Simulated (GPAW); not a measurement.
Runs of GPAW 26.7.0 on Zn. It takes space group P6_3/mmc (No. 194, hexagonal). The conventional cell has a = 2.670 Å, b = 2.670 Å, c = 4.966 Å, α = 90.00°, β = 90.00°, γ = 120.00°. Zn (site symmetry -6m2) has 12 Zn at 2.67 to 2.92 Å as nearest neighbours. 

```tsv
task	level	potentials or basis	cell	k mesh	cutoff (eV)	maxiter	optimizer	fmax	max steps	target pressure	grid spacing	gap on the mesh (eV)	pressure (GPa)	relaxed volume (Å³/atom)
relaxation of cell and atoms	PBEsol	PAW data sets generated in the run's folder for this functional, pw	relaxed to 10 GPa	8 × 8 × 4	600	150	BFGS	0.02 eV/Å	60	10 GPa	-	none	9.9	-
relaxation of cell and atoms	PBEsol	PAW data sets generated in the run's folder for this functional, pw	relaxed	8 × 8 × 4	600	150	BFGS	0.02 eV/Å	60	-	-	none	0.0	13.92
relaxation of cell and atoms	PBEsol	PAW data sets generated in the run's folder for this functional, pw	relaxed to 20 GPa	8 × 8 × 4	600	150	BFGS	0.02 eV/Å	60	20 GPa	-	none	19.9	-
relaxation of cell and atoms	PBEsol	PAW data sets generated in the run's folder for this functional, pw	relaxed to 5 GPa	8 × 8 × 4	600	150	BFGS	0.02 eV/Å	60	5 GPa	-	none	5.0	-
relaxation of cell and atoms	LDA	the program's PAW data sets (release 1.2.1) made for this functional, pw	relaxed	8 × 8 × 4	600	150	FIRE	0.01 eV/Å	60	-	-	none	0.1	(a)
single point	r2SCAN	GPAW PAW data sets (gpaw-data 1.2.1), pw	as given	9 × 9 × 5	500	120	-	-	-	-	-	none	-4.8	-
relaxation of cell and atoms	PBEsol	PAW data sets generated in the run's folder for this functional, pw	relaxed to 30 GPa	8 × 8 × 4	600	150	BFGS	0.02 eV/Å	60	30 GPa	-	none	30.0	-
relaxation of cell and atoms	PBEsol	PAW data sets generated in the run's folder for this functional, pw	relaxed to 2 GPa	8 × 8 × 4	600	150	BFGS	0.02 eV/Å	60	2 GPa	-	none	1.9	-
band structure	LDA	the program's PAW data sets (release 1.2.1) made for this functional, pw	as given	8 × 8 × 4	600	150	-	-	-	-	-	-	-9.3	-
```

Alike in all rows: no spin polarisation; smearing fermi-dirac 0.05 eV.

Estimate the missing entries.

(a) 13.29.

Caveats: the real-space grid changes only in steps as the cell moves (some runs); the volume moved by over 15 % at a fixed basis, so the end points are rough (some runs); the volume moved by -13 % from the deposited cell, more than functionals usually miss (some runs); the cutoff is short for stress and forces, so pressures can be off by a GPa or more (some runs); the PAW data sets were made with another functional, which shifts forces and pressure a little (some runs).

A gap of «none» marks a metal or a gap under the smearing width.

Wall-clock times with 2 atoms in the input: LDA band structure, 26 s; r2SCAN single point, 42 s; PBEsol cell relaxation (6 runs), 86 s to 2 min each; LDA cell relaxation, 4.7 min. They ran on one thread of Arm Neoverse V1 or Intel Xeon Platinum 8375C (Ice Lake). The times give a sense of scale, and aren't a controlled comparison. The hosts were shared with other jobs, which can slow a run.
